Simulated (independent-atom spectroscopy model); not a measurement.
# ZrAu₂: ion backscattering

Material: ZrAu₂, density 14.326 g/cm³ (from a DFT-relaxed cell). Calculated for a thin film: kinematic factor at the mean atomic weight, Rutherford cross section in the laboratory frame with L'Ecuyer screening, area = atoms × cross section. Energy loss, isotope splitting and nuclear resonances are left out, resolution is ideal, and atoms about as light as the ion give no peak.

Conditions: 2 MeV ⁴He ions, scattering angle 160°.

| energy (keV) | assignment | relative intensity | kinematic factor | cross section (b/sr) |
| --- | --- | --- | --- | --- |
| 1687 | Zr | 12.9 | 0.8434 | 2.18 |
| 1848 | Au | 100.0 | 0.9242 | 8.45 |
